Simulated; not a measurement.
# YS: pressure against volume

A database entry relaxed whole under r2SCAN (Fm-3m):

```
Y S
1.0
     0.00000    2.76380    2.76380
     2.76380    0.00000    2.76380
     2.76380    2.76380    0.00000
Y S
1 1
Direct
  0.50000 0.50000 0.50000
  0.00000 0.00000 0.00000
```

The cell was scaled uniformly, its shape held, and the atoms relaxed at each volume with plane-wave PAW DFT (r2SCAN, 500 eV, 11×11×11 Γ-centred mesh, fermi-dirac occupations of width 0.100 eV; no spin, no spin-orbit coupling). One row is withheld.

```
volume (Å³/atom)  energy over the lowest (meV/atom)  pressure (GPa)
          19.845                               25.8            7.02
          20.267                               11.0            4.43
          20.689                                  ?               ?
          21.112                                0.0            0.00
          21.534                                2.7           -1.88
          21.956                               10.0           -3.57
          22.378                               21.7           -5.09
```

**Question.** Fit the pressures of the other rows to the third-order Birch-Murnaghan form.

**Answer.** With f = [(V₀/V)^(2/3) − 1]/2 and P = 3B₀f(1 + 2f)^(5/2)[1 + 3(B₀′ − 4)f/2], least squares gives V₀ = 21.11 Å³ an atom, B₀ = 99.1 GPa and B₀′ = 4.3; the rows miss the fit by less than 0.01 GPa. The slope of the energies differs from these pressures by 0.07 GPa, since they are taken to zero smearing while pressures follow the free energy.

**Question.** What does the withheld row hold?

**Answer.** The fit gives 2.10 GPa at 20.689 Å³; the run gave 2.10 GPa and 2.6 meV an atom.

Caveats: the shape of the cell was held; 0 K, fixed nuclei; the symmetry was kept, and this need not be the phase that is stable at 0 K; one mesh for all volumes; pressure is positive in compression.

Timing: 8 timed runs behind this (inputs of 2 atoms) needed 2.6 to 4.6 s of wall time each (median 2.7 s), on 2 threads of AMD EPYC 9R45 (Zen 5). Launch command: `dft run input.yaml --threads 2 --pin off --max-ram 5632MiB --backend cpu --events-out ev --progress --plain --runs-dir out`. The hosts were shared, and the program was a development build.
